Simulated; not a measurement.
## BaHgO₂: frozen-core PAW against all-electron methods

```yaml
crystal:
  lattice:
    - [2.08010, 1.20095, 6.50285]
    - [-2.08010, 1.20095, 6.50285]
    - [0.00000, -2.40189, 6.50285]
  atoms:
    - { symbol: Ba, position: [0.50000, 0.50000, 0.50000] }
    - { symbol: Hg, position: [0.00000, 0.00000, 0.00000] }
    - { symbol: O, position: [0.89839, 0.89839, 0.89839] }
    - { symbol: O, position: [0.10161, 0.10161, 0.10161] }
```

Atom numbers follow the list: Ba1, Hg2, O3, O4.

The conventional cell has a = 4.160 Å, b = 4.160 Å, c = 19.509 Å, α = 90.00°, β = 90.00°, γ = 120.00°. Ba (atom 1) has 6 O at 2.72 Å as nearest neighbours. Hg (atom 2) has 2 O at 1.98 Å as nearest neighbours. O (atom 3) is surrounded by 1 Hg at 1.98 Å.

Structure from Materials Project entry mp-3915 (possibly hypothetical), not relaxed further.

Spin–orbit coupling is left out, though it moves levels of the heavy atoms by tenths of an eV or more.

Methods: DFT, r2SCAN, PAW with the program's default frozen-core files, scalar-relativistic; DFT, r2SCAN, all-electron PAW with datasets made for the crystal, scalar-relativistic; DFT, r2SCAN, all-electron LAPW, scalar-relativistic.

For PAW: a Γ-centred 7×7×7 k mesh, Fermi–Dirac smearing of 0.02 eV, cutoff 500 eV, no spin polarisation; the PAW files were made with PBE, and the program remakes their frozen cores for this functional. The crystal-made all-electron datasets (AE datasets) take a cutoff of 440 eV at this cell. LAPW targets a basis error of 0.5 meV/atom. The runs share mesh, smearing and spin set-up. Plane-wave (PAW) pressures include the program's estimate of the Pulay term.

Stress and pressure are positive in compression.

```json
{"quantity": "pressure (GPa)", "PAW": "-1.47", "AE datasets": "-1.48", "LAPW": "-1.48"}
{"quantity": "stress xx (GPa)", "PAW": "-0.80", "AE datasets": "-0.79", "LAPW": "-0.79"}
{"quantity": "stress zz (GPa)", "PAW": "-2.81", "AE datasets": "-2.86", "LAPW": "-2.86"}
{"quantity": "force on O3, z (eV/Å)", "PAW": "0.291", "AE datasets": "0.299", "LAPW": "0.299"}
```

PAW's pressure differs from the LAPW value by about 0.01 GPa or less.

Run times: 3 timed runs behind this (inputs of 4 atoms) took 55 s to 4.6 min of wall time each, on one thread (processor not recorded). The program was a development build.
